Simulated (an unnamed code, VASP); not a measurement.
Two plane-wave programs on LiCl

```
CELL_PARAMETERS angstrom
0.00000 2.53180 2.53180
2.53180 0.00000 2.53180
2.53180 2.53180 0.00000
ATOMIC_POSITIONS crystal
Li 0.00000 0.00000 0.00000
Cl 0.50000 0.50000 0.50000
```

Alike in both runs: functional PBEsol; k mesh 8 × 8 × 8; occupations gaussian, width 0.02 eV; no spin polarisation.

The unnamed code relaxed the structure, and its values are those at the end. VASP's run is a single point on that final structure, the one shown.

|  | VASP | unnamed code |
| --- | --- | --- |
| version | VASP 6.6.1 | unnamed code |
| potentials or method | VASP PAW PBE potentials, release 64 (Li_sv, Cl) | scalar-relativistic, plane waves, PAW |
| plane-wave cutoff (eV) | 520 | 420 |
| valence electrons in the cell | 10 | 10 |

```tsv
	VASP	unnamed code	unnamed code less VASP
gap on the k mesh at the Fermi level (eV)	6.36	6.35	-0.009
least direct gap on the mesh (eV)	6.36	6.35	-0.009
```

 A k mesh can miss the band edges. PBEsol gaps usually lie below the measured ones, often by a third to a half.

Cost of the runs:

|  | unnamed code | VASP |
| --- | --- | --- |
| wall time | 2 s | not given |
| run on | 2 threads | 1 core |
| processor | Intel Xeon Platinum 8375C (Ice Lake) | Intel Xeon 6975P-C (Granite Rapids) |
| launch command | `dft run input.yaml --threads 2 --pin off --max-ram 5120MiB --backend cpu --events-out ev --progress --plain --runs-dir out` | `mpirun -np 1 vasp_std > vasp.out` |

Each run was timed once on a shared host, so it is rough. The unnamed code's time covers its whole relaxation, of 4 steps. The unnamed code was a development build. These times show the scale of the cost.
